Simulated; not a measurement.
## Calculated field gradients at the nuclei for CdS

The cell is a computed structure from the Materials Project (it need not be an observed phase), atoms as given.

```
Cd S
1.0
     4.16884    0.00000    0.00000
    -2.08442    3.61032    0.00000
     0.00000    0.00000    6.77962
Cd S
2 2
Cartesian
  2.0844 1.2034 3.3913
  0.0000 2.4069 0.0015
  2.0844 1.2034 5.9442
  0.0000 2.4069 2.5544
```

Atoms are numbered from 1 in the order listed; like atoms form one site, named after its first atom.

The numbers come from a DFT calculation (r2SCAN, plane waves and PAW, scalar-relativistic, 500 eV cutoff, Γ-centred 9×9×5 k-points, Fermi–Dirac smearing 0.01 eV).

Conventions: |V_zz| ≥ |V_yy| ≥ |V_xx|, η = (V_xx − V_yy)/V_zz, C_Q = eQV_zz/h.

³³S: I = 3/2, Q = -69.40 mb. Q values from Pyykkö, Mol. Phys. 116, 1328 (2018).

```csv
site,atoms (order as listed),first shell,"V_xx, V_yy, V_zz (10²¹ V/m²)",η,C_Q (MHz)
Cd,"1, 2",4 S at 2.55 Å,"-0.14, -0.14, 0.29",0.00,–
S,"3, 4",4 Cd at 2.55 Å,"-0.005, -0.005, 0.011",0.00,-0.018
```

An axis of threefold or higher order runs through Cd and S, so V_zz lies along it and η is zero.

Cd has no stable isotope with a ground-state quadrupole moment in the table, so no C_Q is given.

Without spin–orbit coupling (the program notes it for Cd) the gradients can shift by some per cent, and by up to a factor of two, as the program warns.

Timing: the run behind this (4 atoms in its input) needed 64 s of wall time on one thread of Arm Neoverse N1, with a peak memory of 0.56 GiB. The command was `dft run input.yaml --threads 1 --pin off --max-ram 3072MiB --backend cpu --events-out ev --progress --plain --runs-dir out`. The host was shared, and the program was a development build.
